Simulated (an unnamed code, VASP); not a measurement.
# InAs in two plane-wave programs

Aim: how closely do two programs agree when they are given the same cell, functional and k mesh? The structure shown is the end of the unnamed-code relaxation below.

Main program and level: unnamed code; plane waves, with VASP 6.6.1 beside it; r2SCAN.

**1. The starting structure**

The structure is orthorhombic, space group Imm2 (No. 44). Conventional cell: a = 4.233 Å, b = 4.322 Å, c = 6.172 Å, α = 90.00°, β = 90.00°, γ = 90.00°. Nearest to As lie 4 In at 2.63 to 2.64 Å. Nearest to In lie 4 As at 2.63 to 2.64 Å. Farther neighbours are not listed.

**2. The unnamed code: relaxation, r2SCAN**

The unnamed code runs on its PAW soft_1 files.

This run makes the geometry at which the two programs are then compared.

File input.yaml:

```yaml
crystal:
  lattice:
    - [-0.0308427273, 3.0239660718, 3.0704213921]
    - [3.0239660718, -0.0308427273, 3.0704213921]
    - [2.9931233446, 2.9931233446, 0.0]
  atoms:
    - { symbol: As, position: [0.7491629381, 0.7491629381, 0.7508247152] }
    - { symbol: In, position: [0.0008370619, 0.0008370619, -0.0008247152] }
  conventional_axes: [[0, 0, 1], [1, -1, 0], [1, 1, -1]]
kpoints:
  mp_grid: { grid: [12, 12, 12], shift: [0.5, 0.5, 0.5] }
hamiltonian:
  xc: r2scan
  pseudopotentials: { kind: paw, paw: { folder: soft_1 } }
scf:
  occupations: { method: gaussian, width: 0.01 }
output:
  forces: true
  stress: true
  eigenvalues: true
relax:
  adjacent_minimum: "off"
  f_tol: 0.001
  max_steps: 60
  cell: { stress_tol: 0.01, fix: [a, angles] }
```

Run with:

```sh
> dft run input.yaml --threads 4 --pin off --max-ram 10240MiB --backend cpu --events-out ev --progress --plain --runs-dir out
```

Numbers of over 12 decimals in the logs are rounded to 6 here.

The log of the run:

```text
Engine: dft, x86_64-unknown-linux-gnu
Pseudopotentials: kind: paw
Pseudopotential: As, paw, valence charge 15, recommended cutoff 500 eV (meta_gga), soft_1/As.paw
Pseudopotential: In, paw, valence charge 13, recommended cutoff 500 eV (meta_gga), soft_1/In.paw
Functional definition: r2SCAN
  parameter k0 = 0.174
  parameter k1 = 0.065
  parameter a1 = 4.9479
  exchange = r2scan_x(k0 = k0, k1 = k1, a1 = a1)
  correlation = r2scan_c
Crystal: 2 atoms, lattice volume = 56.148 Å³
Basis set: ecut = 500 eV, 1431 PW (Γ), exchange–correlation on 128×128×128 points (64 copies of the dense FFT grid, shifted against one another)
Bands: 18, of which v1, the nominal top of the filled ones, is band 14 counted from 1 (13 counted from 0)
Symmetry: 2 space group operations
Space group: Cm (ITA 8), of the structure as read, at distance tolerance 3.8e-5 Å
k-points: 468 of 1728 (time reversal used)
Non-local potential: As, projectors of the file, l = 0: 2, l = 1: 2, l = 2: 3, l = 3: 1
Non-local potential: In, projectors of the file, l = 0: 2, l = 1: 2, l = 2: 2, l = 3: 1
PAW form: soft (Blöchl's): semilocal exchange-correlation on the pseudo side does not see the compensation charge
PAW frozen core: As, regenerated for the run's functional (the file was generated under x = pbe(κ = 0.804, μ = 0.219515), c = pbe(β = 0.066725))
PAW frozen core: In, regenerated for the run's functional (the file was generated under x = pbe(κ = 0.804, μ = 0.219515), c = pbe(β = 0.066725))
PAW one-centre angular grid: As, 590 points (default); XC on 160 Gauss nodes
PAW one-centre angular grid: In, 590 points (default); XC on 160 Gauss nodes
Initial density: superposition of atomic densities (chi_scale 0.1, normalization cell, long waves kept (reshape's long-wave potential 0.00 eV rms))
Initial wavefunctions: pseudopotential atomic-orbital guess
Functional: x = r2scan, c = r2scan; τ floored in thin density (d = 2e-4 eV/Å³)
iter 1 solved again at ethr=1.66e-3 eV; its pass at ethr=3.10e-3 eV (dr2=4.65e-1 eV) is discarded
SCF iter   1: F=—  HF=-10477.232824 eV  |F-HF|=—  |Δ(HF+E_count)|=         —  Δρ=3.22e-2  dr2=4.69e-1  dr2_τ=1.13e-2  ethr=1.66e-3  ⟨swp⟩=1.0  Hψ=54672  notcnv=0
preconditioner: auto → none  [insulator: Δε(μ)=0.619 eV  Ē_g=15.509 eV  σ=0.010 eV  W_gap=1.00  n_scr=14 (ndim 8)  ℏωp=21.0 eV  f_vac=0.010  D(μ)=0.00/eV (n_scr^D=0)  ε∞_Penn≈2.8]
SCF iter   2: F=—  HF=-10477.236860 eV  |F-HF|=—  |Δ(HF+E_count)|=   4.04e-3  Δρ=1.51e-2  dr2=8.55e-2  dr2_τ=1.08e-3  ethr=1.66e-3  ⟨swp⟩=2.0  Hψ=11221  notcnv=0
SCF iter   3: F=—  HF=-10477.246072 eV  |F-HF|=—  |Δ(HF+E_count)|=   9.21e-3  Δρ=2.58e-3  dr2=6.16e-3  dr2_τ=1.63e-4  ethr=3.05e-4  ⟨swp⟩=2.2  Hψ=17092  notcnv=0
SCF iter   4: F=—  HF=-10477.243311 eV  |F-HF|=—  |Δ(HF+E_count)|=   2.76e-3  Δρ=7.63e-4  dr2=2.03e-4  dr2_τ=6.26e-6  ethr=2.20e-5  ⟨swp⟩=3.0  Hψ=18673  notcnv=0
SCF iter   5: F=—  HF=-10477.243331 eV  |F-HF|=—  |Δ(HF+E_count)|=   1.96e-5  Δρ=2.35e-4  dr2=1.02e-5  dr2_τ=4.04e-7  ethr=7.25e-7  ⟨swp⟩=2.0  Hψ=14507  notcnv=0
SCF iter   6: F=—  HF=-10477.243337 eV  |F-HF|=—  |Δ(HF+E_count)|=   6.12e-6  Δρ=6.41e-5  dr2=9.88e-7  dr2_τ=3.06e-8  ethr=3.65e-8  ⟨swp⟩=3.0  Hψ=15000  notcnv=0
SCF iter   7: F=-10477.243337 eV  HF=-10477.243337 eV  |F-HF|=2.47e-9  |Δ(HF+E_count)|=   3.87e-7  Δρ=3.45e-6  dr2=8.77e-9  dr2_τ=1.59e-10  ethr=3.57e-10  ⟨swp⟩=6.5  Hψ=40405  notcnv=0
SCF 1 converged in 7 iterations: F = -10477.243337 eV  dr2 = 8.77e-9
  greatest PAW one-centre occupation: 0.999 electrons in one spin orbital (limit 2), on the As atom at site 0 (counted from 0), in its partial waves of l = 2
relax step   1: F+E_penalty+E_count = -10477.24333712 eV  Δ(F+E_penalty+E_count) = +0.000e0 eV  max|allowed force component| = 8.151e-2 eV/Å  Δτ_max = 0.0000 Å  P = +0.887 GPa  Ω = 56.148 Å³  fix = [a, alpha, beta, gamma]  reactions: a +2.127 GPa; beta +0.004 GPa/rad  (7 SCF iters, dr2 threshold 1.00e-7 eV, accepted)
[...]
relax step   2: F+E_penalty+E_count = -10477.24400942 eV  Δ(F+E_penalty+E_count) = -6.723e-4 eV  max|allowed force component| = 4.088e-2 eV/Å  Δτ_max = 0.0086 Å  P = +0.418 GPa  Ω = 56.562 Å³  energy of the carried Pulay correction = -2.815e-5 eV  fix = [a, alpha, beta, gamma]  reactions: a +1.444 GPa; beta +0.004 GPa/rad  (6 SCF iters, dr2 threshold 2.00e-7 eV, accepted)
[...]
relax step   3: F+E_penalty+E_count = -10477.24418852 eV  Δ(F+E_penalty+E_count) = -1.791e-4 eV  max|allowed force component| = 5.713e-4 eV/Å  Δτ_max = 0.0034 Å  P = +0.540 GPa  Ω = 56.453 Å³  energy of the carried Pulay correction = -2.076e-5 eV  fix = [a, alpha, beta, gamma]  reactions: a +1.622 GPa; beta +0.004 GPa/rad  (4 SCF iters, dr2 threshold 1.04e-7 eV, accepted)
[...]
relax step   4: F+E_penalty+E_count = -10477.24420970 eV  Δ(F+E_penalty+E_count) = -2.118e-5 eV  max|allowed force component| = 5.513e-4 eV/Å  Δτ_max = 0.0000 Å  P = +0.540 GPa  Ω = 56.453 Å³  fix = [a, alpha, beta, gamma]  reactions: a +1.623 GPa; beta +0.004 GPa/rad  stress off target by 9.38e-3 GPa on what of the cell is left free  SCF on the basis re-selected at this cell (its energy is not comparable with the rows above)  (7 SCF iters)
basis re-selected at this cell: Δ(F+E_penalty+E_count) = -2.118e-5 eV, ΔP = +0.001 GPa vs the last step (what re-selecting the basis moved, of the pressure what is left beyond the Pulay correction that the steps carried, after the strain that the cell walked since its last selection, with what the two solves' SCF thresholds leave and, on support functions, any second-order correction that the steps lacked; it is no m [...]
SCF converged after 7 iterations
Free energy (F): -10477.244210 eV
Harris-Foulkes:  -10477.244210 eV  (|F-HF|=5.46e-12)
Internal energy: -10477.244210 eV  (E = F + TS)
E sigma→0 (E₀):  -10477.244210 eV
Fermi energy:    7.456297 eV
--- Per-component energies (eV) ---
  E_band       = -341.966112
  E_kinetic    = 316.076894
  E_local      = -3507.408689  (includes V_loc(G=0)·N_el)
  E_nonlocal   = -65.671619
  E_hartree    = 1744.458711
  E_xc         = -197.462197
  E_vxc        = -172.648559  (∫ρ·V_xc dr)
  E_paw        = -6260.925439  (= ΣΔE_a)
  E_vpaw       = -411.871000  (= ΣTr[D̂ρ^β])
  E_aug_tail   = -0.000050  (compensation charges beyond the density's cutoff)
  E_vtau       = 10.639494  (kinetic-family band-sum trace: ∫τ·v_τ [+ j·A + Jᵃ·Aᵃ] dr)
  E_ewald      = -2505.819977
  E_core_change = -0.491845  (= ΣΔE_core)
  E_smearing   = -0.000000  (= −TS)
  E_closure    = 0.000000  (closes the sum)
  Σ components = -10477.244210   (vs F -10477.244210, Δ=0.00e0)
--- Forces (eV/Å), atoms counted from 1 ---
  atom   1  As    -0.00000018    -0.00000018     0.00055124
  atom   2  In     0.00000018     0.00000018    -0.00055132
  max |Σ_I F_I| component: 8.11e-8 eV/Å
--- Stress (GPa, compression-positive) ---
        0.806596       0.815980      -0.002542
        0.815980       0.806596      -0.002542
       -0.002542      -0.002542       0.007056
  P = ⅓ Tr σ = 0.5401 GPa (5.401 kbar)
--- Band table (eV; the first three rows and the last of 468) ---
  k-point 0: bands = [... 10 lower, -4.9696, 6.6594, 7.1057, 7.1369, 7.7757, 11.3584, 11.4910, 11.5503]
  k-point 1: bands = [... 10 lower, -4.8683, 5.7777, 6.8467, 7.0636, 8.4167, 11.3899, 11.4538, 11.9351]
  k-point 2: bands = [... 10 lower, -4.6295, 4.5436, 6.5678, 6.8749, 8.7754, 11.6269, 11.7568, 12.4273]
  k-point 467: bands = [... 10 lower, -3.4445, 1.4707, 5.6535, 6.0517, 8.8536, 11.9687, 12.3379, 14.6142]
--- Relaxed structure (3 steps of the walk, 3 accepted, 1 SCFs on fresh bases) ---
  F+E_penalty+E_count = -10477.24420970 eV   max|allowed force component| = 5.513e-4 eV/Å   (the final SCF, on the basis selected at the relaxed cell)
  cell:  # Å, volume = 56.4532 Å³
    - [-0.031346, 3.024469, 3.086076]
    - [3.024469, -0.031346, 3.086076]
    - [2.9931233446, 2.9931233446, -2.485026855930414e-13]
  atoms:
    - { symbol: As, position: [0.748303, 0.748303, 0.751686] }
    - { symbol: In, position: [0.0016968, 0.0016968, -0.00168569] }
```

Run time: 35 s. Hardware: 4 threads of AMD EPYC 9B45 (Zen 5), shared host; peak memory 1.1 GiB.

The column dr2 measures how far the density is from self-consistency, as an energy; F and HF (Harris–Foulkes) agree once it is small.

(Continued in part 2 of 3.)

[Lines on the potential files, build, host, timing and source positions are cut from VASP's logs without a mark.]

[Logs are printed without paths, hosts, clocks, repeated set-up lines and the standing remarks that a program may print on its own settings, such as how far it seeks lower states.]

[Hosts, paths, dates, database ids (printed as entryN), source tags and the programs' standing remarks are cut or masked in the printed files.]

[VASP runs that did not converge can be left out without a line of their own.]
